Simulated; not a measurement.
F (C2/c) from a database of computed structures, relaxed with r2SCAN+rVV10, was run in a plane-wave code under altered settings. All numbers are computed, without spin polarisation but where a row says otherwise.

```
F
1.0
     2.45907   -1.63052    0.10276
     2.45907    1.63052    0.10276
    -0.29484    0.00000    6.47662
F
4
Direct
  0.59628 0.90355 0.59659
  0.09645 0.40372 0.90341
  0.40372 0.09645 0.40341
  0.90355 0.59628 0.09659
```

The base run's other keys:
```yaml
kpoints:
  mp_grid: { grid: [6, 6, 4] }
hamiltonian:
  xc: pbe
scf:
  occupations: { method: fixed }
  n_extra_bands: 5
```

It takes 6 iterations with 1013 plane waves at 420 eV and 47 k points, and leaves a mean stress of +4.63 GPa. The gap over this mesh is 2.987 eV. It ran on 4 threads of Arm Neoverse N1, with other jobs on the host.

Outcomes, with energy and stress as changes against the base:
```
                                               setting            outcome  ΔF (meV/atom)  Δ mean stress (GPa)  gap on the mesh (eV)  iterations  wall time
hamiltonian.pseudopotentials: nc (cutoff then 1320 eV)          converged              –                +0.25                 2.781           7      4.5 s
                        scf.occupations: gaussian 0.05          converged            0.0                 0.00                 2.987           6     0.96 s
                                    basis.ecutwfc: 300  converged, warned           +680                +1.67                 3.044           6     0.68 s
                scf.occupations: methfessel_paxton 0.5          converged            0.0                 0.00                 2.987           5      0.9 s
                                    scf.mixing.ndim: 1          converged            0.0                 0.00                 2.987          15      1.4 s
                      scf.occupations: fermi_dirac 0.2          converged           -0.1                +0.01                 2.987           6     0.94 s
                       kpoints.mp_grid.grid: [8, 8, 1]          converged           -6.5                -0.10                 2.989           6      0.6 s
                               basis.ecutrho_ratio: 12          converged            0.0                 0.00                 2.987           6      1.2 s
                                   scf.mixing.ndim: 30          converged            0.0                 0.00                 2.987           6     0.98 s
                    kpoints.mp_grid.shift: [0, 0, 0.5]          converged            0.0                 0.00                 3.024           6      0.9 s
                                     basis.ecutwfc: 80  converged, warned        +126781               +74.36                 0.728          10     0.41 s
```
A dash marks a value that wasn't obtained or can't be compared. Stress is positive in compression. The base took 1.3 s.

- hamiltonian.pseudopotentials: nc. Another set of potentials replaces the default one; the cutoff becomes 1320 eV and the cell holds 28 electrons (base 28). The mean stress moves by +0.25 GPa and the gap on the mesh by -0.206 eV (to 2.781). Totals and absolute levels hang on the potentials; gap and stress can be compared.
- basis.ecutwfc: 300. 617 plane waves in place of 1013. The free energy moves by +680 meV an atom, the mean stress by +1.67 GPa and the gap on the mesh by +0.057 eV (to 3.044). The basis is too small: these are errors of the cutoff. Warned: cutoff below recommended.
- kpoints.mp_grid.shift: [0, 0, 0.5]. The free energy moves by 0.0 meV an atom, the mean stress by 0.00 GPa and the gap on the mesh by +0.038 eV (to 3.024).
- basis.ecutwfc: 80. 81 plane waves in place of 1013. The free energy moves by +126781 meV an atom, the mean stress by +74.36 GPa and the gap on the mesh by -2.259 eV (to 0.728). The basis is too small: these are errors of the cutoff. Warned: cutoff below recommended, metallic iterate.

Within 1 meV an atom, 0.1 GPa and 0.005 eV of the base stay: scf.occupations: gaussian 0.05; scf.occupations: methfessel_paxton 0.5; scf.mixing.ndim: 1; scf.occupations: fermi_dirac 0.2; basis.ecutrho_ratio: 12; scf.mixing.ndim: 30.
